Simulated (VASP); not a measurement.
Here is a VASP 6.6.1 calculation.

The input INCAR:

```
AGGAC = 0.0
ALGO = Normal
EDIFF = 1E-6
EDIFFG = -0.01
ENCUT = 600
GGA = MK
IBRION = 2
ISIF = 3
ISMEAR = 0
KPAR = 4
LASPH = True
LCHARG = False
LREAL = False
LUSE_VDW = True
LWAVE = False
NELM = 80
NSW = 90
PARAM1 = 0.1234
PARAM2 = 0.711357
PREC = Accurate
SIGMA = 0.03
ZAB_VDW = -1.8867
```

File KPOINTS:

```
k-points
0
Gamma
  6 8 4
```

POSCAR

```
ZrSe3
1.0
    5.4109000000      0.0000000000      0.0000000000
    0.0000000000      3.7488000000      0.0000000000
   -1.2294209091      0.0000000000      9.3636349901
Zr Se
2 6
Direct
    0.2850000000      0.2500000000      0.6560000000
    0.7150000000      0.7500000000      0.3440000000
    0.7620000000      0.2500000000      0.5540000000
    0.2380000000      0.7500000000      0.4460000000
    0.4560000000      0.2500000000      0.1740000000
    0.5440000000      0.7500000000      0.8260000000
    0.8880000000      0.2500000000      0.1690000000
    0.1120000000      0.7500000000      0.8310000000
```

Potentials or basis: VASP PAW PBE potentials, release 64 (Zr_sv, Se).

Command:

```sh
$ cat potpaw_PBE.64/Zr_sv/POTCAR potpaw_PBE.64/Se/POTCAR > POTCAR
$ mpirun -np 4 vasp_std > vasp.out
```

What does it give for the band gap on the k mesh?

0.08 eV, indirect (least direct gap 0.46 eV).

What does it give for the relaxed volume?

23.87 Å³/atom.

Final structure:
```cif
data_structure
_symmetry_space_group_name_H-M 'P 1'
_symmetry_Int_Tables_number 1
_cell_length_a 5.4236
_cell_length_b 3.7514
_cell_length_c 9.4645
_cell_angle_alpha 90.000
_cell_angle_beta 97.413
_cell_angle_gamma 90.000
_cell_volume 190.95
loop_
_atom_site_label
_atom_site_type_symbol
_atom_site_fract_x
_atom_site_fract_y
_atom_site_fract_z
_atom_site_occupancy
Zr1 Zr 0.28540 0.25000 0.65814 1
Zr2 Zr 0.71460 0.75000 0.34186 1
Se1 Se 0.76303 0.25000 0.55544 1
Se2 Se 0.23697 0.75000 0.44456 1
Se3 Se 0.45125 0.25000 0.17241 1
Se4 Se 0.54875 0.75000 0.82759 1
Se5 Se 0.89151 0.25000 0.16577 1
Se6 Se 0.10849 0.75000 0.83423 1
```

Caveat: the PAW data sets were made with another functional, which shifts forces and pressure a little. Zero-point motion and thermal expansion aren't in these numbers.

Run time: the rev-vdW-DF2 cell relaxation behind this (8 atoms in its input) took 69 min (wall time) on 4 MPI ranks of Intel Xeon Platinum 8488C (Sapphire Rapids). The host was shared with other jobs, which can slow a run.
